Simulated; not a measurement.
A run of the program:

Contents of input.yaml:

```yaml
crystal:
  lattice:
    - [1.4752383629, 0.8432963029, 4.7393853233]
    - [-1.4752383629, 0.8432963029, 4.7393853233]
    - [0.0, -1.6865926058, 4.7393853233]
  atoms:
    - { symbol: Cr, position: [0.5, 0.5, 0.5], spin: 3.0 }
    - { symbol: V, position: [0.0, 0.0, 0.0], spin: 2.0 }
    - { symbol: C, position: [0.248759, 0.248759, 0.248759] }
    - { symbol: C, position: [0.751241, 0.751241, 0.751241] }
hamiltonian:
  xc: pbe
  pseudopotentials: { kind: paw }
magnetization:
  spin_polarized: true
kpoints:
  mp_grid: { grid: [8, 8, 8] }
scf:
  occupations: { method: fermi_dirac, width: 0.05 }
output:
  forces: true
  stress: true
  eigenvalues: true
  write_density: true
  write_potential: true
  elf: true
  volumetric_format: npy
relax:
  f_tol: 0.01
  max_steps: 40
```

Potentials or basis: built-in PAW.

Launch:

```console
$ dft run input.yaml --threads 2 --pin off --max-ram 5632MiB --backend cpu --events-out ev --progress --plain --runs-dir out
```

Hardware: 2 threads of Arm Neoverse V2 (shared host).

**Question.** How long does it take, and how much memory?

**Answer.** Run time: 21 s on 2 threads of Arm Neoverse V2 (shared host), peak memory 0.51 GiB. Counts: scf iterations 19, plane waves 679, k points 150, bands 24, ion steps 2.
